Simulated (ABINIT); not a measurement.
The system is Mg3Sb2.

```
Sb Mg
1.0
     4.58200    0.00000    0.00000
    -2.29100    3.96813    0.00000
     0.00000    0.00000    7.24400
Sb Mg
2 3
Direct
  0.66667 0.33333 0.76500
  0.33333 0.66667 0.23500
  0.00000 0.00000 0.00000
  0.66667 0.33333 0.37000
  0.33333 0.66667 0.63000
```

Base run:

* Program: ABINIT 10.8.3 (patched build)
* Functional: PBE
* Potentials or basis: JTH PAW PBE v2.0
* Cutoff: 408 eV
* k mesh: 6 × 6 × 3
* Occupations: fermi-dirac, width 0.05 eV
* Spin: no spin polarisation

Its results: band gap on the k mesh 0.29 eV, indirect (least direct gap 1.16 eV); largest force 0.469 eV/Å.

The run is repeated on the same cell with these changes: k mesh from 6 × 6 × 3 to 4 × 4 × 2. What comes out?

Band gap on the k mesh 0.50 eV, indirect (least direct gap 1.16 eV); largest force 0.459 eV/Å.

Caveats: some runs use coarse meshes; spin-orbit coupling is left out, which moves the levels of the heavy elements; an odd mesh through Γ misses points on the zone boundary, where band edges often lie (some runs).

Not every run made on this cell is shown here.

Cost: of two timed runs behind this (PBE single point; inputs of 5 atoms), the shorter needed 26 s of wall time and the longer 58 s, on one thread of Arm Neoverse V2. Launch command: `abinit run.abi > log 2>&1`. The hosts were shared with other jobs.
